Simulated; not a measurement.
# How far is PAW off for YZn?

```
Y Zn
1.0
     0.00000    2.96299    2.96299
     2.96299    0.00000    2.96299
     2.96299    2.96299    0.00000
Y Zn
1 1
Direct
  0.00000 0.00000 0.00000
  0.50000 0.50000 0.50000
```

Atoms are numbered in the order listed.

The cell is the one relaxed in the Materials Project (mp-179), not relaxed further here; entries there can be hypothetical.

Spin polarisation is left out, and whether a magnetic state lies lower isn't shown here.

Levels of theory: DFT, r2SCAN, PAW with the program's default frozen-core files, scalar-relativistic; DFT, r2SCAN, all-electron PAW with datasets made for the crystal, scalar-relativistic; DFT, r2SCAN, all-electron LAPW, scalar-relativistic.

For PAW: a Γ-centred 11×11×11 k mesh, Fermi–Dirac smearing of 0.05 eV, cutoff 500 eV, no spin polarisation; the PAW files were made with PBE, and the program remakes their frozen cores for this functional. The crystal-made all-electron datasets (AE datasets) take a cutoff of 220 eV at this cell. LAPW targets a basis error of 0.5 meV/atom. The runs share mesh, smearing and spin set-up. Plane-wave (PAW) pressures include the program's estimate of the Pulay term.

Stress and pressure are positive in compression.

Levels count from the Fermi level.

| quantity | PAW | AE datasets | LAPW |
| --- | --- | --- | --- |
| pressure (GPa) | -0.81 | -0.79 | -0.80 |
| highest filled level at U (eV) | -0.942 | -0.943 | -0.943 |
| lowest empty level at U (eV) | 1.107 | 1.106 | 1.106 |
| highest filled level at W (eV) | -0.759 | -0.759 | -0.759 |
| lowest empty level at W (eV) | 0.019 | 0.019 | 0.019 |
| highest filled level at X (eV) | -1.072 | -1.073 | -1.073 |
| lowest empty level at X (eV) | 0.100 | 0.101 | 0.101 |

PAW's pressure differs from the LAPW value by about 0.01 GPa or less.

Time and hardware: 3 timed runs behind this (inputs of 2 atoms) took 13 to 17 s of wall time each, on one thread (processor not recorded). The program was a development build.
